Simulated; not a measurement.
**NbRu: a sweep of LAPW's basis error target**

How much do the results for NbRu depend on LAPW's basis error target?

Computed with an electronic-structure code (DFT, PBE, all-electron LAPW, scalar-relativistic, unless a step's input says otherwise).

## 1. The structure to begin with

It takes space group P4/mmm (No. 123, tetragonal). The conventional cell has a = 3.000 Å, b = 3.000 Å, c = 3.380 Å, α = 90.00°, β = 90.00°, γ = 90.00°. Nb (site symmetry 4/mmm) is surrounded by 8 Ru at 2.71 Å and 4 Nb at 3.00 Å. Around Ru (site symmetry 4/mmm) lie 8 Nb at 2.71 Å and 4 Ru at 3.00 Å.

As a file:

```
CELL_PARAMETERS angstrom
3.00000 0.00000 0.00000
0.00000 3.00000 0.00000
0.00000 0.00000 3.38000
ATOMIC_POSITIONS crystal
Nb 0.00000 0.00000 0.00000
Ru 0.50000 0.50000 0.50000
```

The cell comes from a crystallographic database entry that wasn't checked; take it as a given geometry, which may be far from equilibrium.

Atoms are numbered in the order of the input: Nb1, Ru2.

## 2. With basis error target 0.03 eV/atom

The input, input.yaml:

```yaml
crystal:
  lattice:
    - [3.0, 0.0, 0.0]
    - [0.0, 3.0, 0.0]
    - [0.0, 0.0, 3.38]
  atoms:
    - { symbol: Nb, position: [0.0, 0.0, 0.0] }
    - { symbol: Ru, position: [0.5, 0.5, 0.5] }
kpoints:
  mp_grid: { grid: [11, 11, 10] }
scf:
  occupations: { method: fermi_dirac, width: 0.05 }
hamiltonian:
  xc: pbe
  pseudopotentials: { kind: all_electron, lapw: { basis_error: 0.03 } }
output:
  forces: true
  stress: true
  eigenvalues: true
```

On the command line:

```console
> dft run input.yaml --threads 1 --pin off --max-ram 2048MiB --backend cpu --events-out ev --progress --plain --runs-dir out
```

## 3. With basis error target 0.01 eV/atom

input.yaml, as its differences from that of step 2:

```diff
@@ -14,3 +14,3 @@
   xc: pbe
-  pseudopotentials: { kind: all_electron, lapw: { basis_error: 0.03 } }
+  pseudopotentials: { kind: all_electron, lapw: { basis_error: 0.01 } }
 output:
```

## 4. With basis error target 0.003 eV/atom

input.yaml, as its differences from that of step 3:

```diff
@@ -14,3 +14,3 @@
   xc: pbe
-  pseudopotentials: { kind: all_electron, lapw: { basis_error: 0.01 } }
+  pseudopotentials: { kind: all_electron, lapw: { basis_error: 0.003 } }
 output:
```

## 5. With basis error target 0.0001 eV/atom

input.yaml, as its differences from that of step 4:

```diff
@@ -14,3 +14,3 @@
   xc: pbe
-  pseudopotentials: { kind: all_electron, lapw: { basis_error: 0.003 } }
+  pseudopotentials: { kind: all_electron, lapw: { basis_error: 0.0001 } }
 output:
```

(Steps that only read results are left out.)

Before running it: what results should come out? Wanted: energy error of the loosest run; pressure, lowest to highest.

**Answer**, as computed:

```
                              quantity                     value
energy error of the loosest run (LAPW)              5.4 meV/atom
                within 1 meV/atom from  basis error target 0.003
    pressure, lowest to highest (LAPW)        12.93 to 12.96 GPa
```

**Reading.** The loosest usable run is off by 5.4 meV/atom from the tightest; from basis error target 0.003 on, all lie within 1 meV/atom of it. The energy falls at every step, as a growing basis should make it. The pressure spans 0.03 GPa (LAPW). The tightest run took 60 s against 15 s for the loosest.

Hardware used for the timed runs behind this: one thread of Arm Neoverse V2. The hosts were shared with other jobs. The program was a development build.
